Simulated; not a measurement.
**ZrHg₃: course of a relaxation**

Theory: DFT PBEsol, scalar-relativistic, plane waves, PAW. Run with 420 eV cutoff, 12×12×12 k-mesh, Gaussian smearing of 0.10 eV, no spin polarisation.

What was changed: biaxial strain in the a-b plane, c and atoms relaxed: -2.0 %.

Spin–orbit coupling is left out, which can shift energies with elements as heavy as these.

Command:

```bash
dft run input.yaml --threads 1 --pin off --max-ram 2560MiB --backend cpu --events-out ev --progress --plain --runs-dir out
```

Input:

```yaml
crystal:
  lattice:
    - [4.274388345, 0.0, 0.0]
    - [0.0, 4.274388345, 0.0]
    - [0.0, 0.0, 4.4139602094]
  atoms:
    - { symbol: Zr, position: [0.0, 0.0, 0.0] }
    - { symbol: Hg, position: [0.0, 0.5, 0.5] }
    - { symbol: Hg, position: [0.5, 0.0, 0.5] }
    - { symbol: Hg, position: [0.5, 0.5, 0.0] }
basis:
  ecutwfc: 420
kpoints:
  mp_grid: { grid: [12, 12, 12] }
hamiltonian:
  xc: pbesol
scf:
  occupations: { method: gaussian, width: 0.1 }
output:
  forces: true
  stress: true
  eigenvalues: true
relax:
  adjacent_minimum: "off"
  f_tol: 0.008
  max_steps: 40
  cell: { stress_tol: 0.015, fix: [a, b, gamma] }
```

F is the free energy. Steps run on the plane waves of an earlier cell, but the last one, and at times one on the way, on a freshly chosen basis, so a repeated geometry can differ a little in energy. The held parts of the cell keep their stress, so P needn't end at zero.

Steps:

```tsv
step	F − F(1) (eV)	largest force component (eV/Å)	V (Å³/atom)	P (GPa)
1	0.0000	0.000	20.161	3.20
2	-0.0070	0.000	20.727	0.27
3	-0.0105	0.000	20.532	1.22
4	-0.0106	0.000	20.521	1.27
5	-0.0109	0.000	20.521	1.27
```

Relaxed structure:

```xyz
4
Lattice="4.2744 0.0000 0.0000 0.0000 4.2744 0.0000 0.0000 0.0000 4.4927" Properties=species:S:1:pos:R:3 pbc="T T T"
Zr    0.0000    0.0000    0.0000
Hg    0.0000    2.1372    2.2464
Hg    2.1372    0.0000    2.2464
Hg    2.1372    2.1372    0.0000
```

It takes space group P4/mmm (No. 123, tetragonal). The conventional cell has a = 4.274 Å, b = 4.274 Å, c = 4.493 Å, α = 90.00°, β = 90.00°, γ = 90.00°. Zr (site symmetry 4/mmm) has 12 Hg at 3.02 to 3.10 Å as nearest neighbours. Hg (site symmetry mmm) has 8 Hg at 3.02 to 3.10 Å and 4 Zr at 3.10 Å as nearest neighbours. Hg (site symmetry 4/mmm) has 4 Zr at 3.02 Å and 8 Hg at 3.10 Å as nearest neighbours.

The run converged. The run took 2.9 min on 1 thread of Arm Neoverse V1 (shared host), peak memory 0.71 GiB.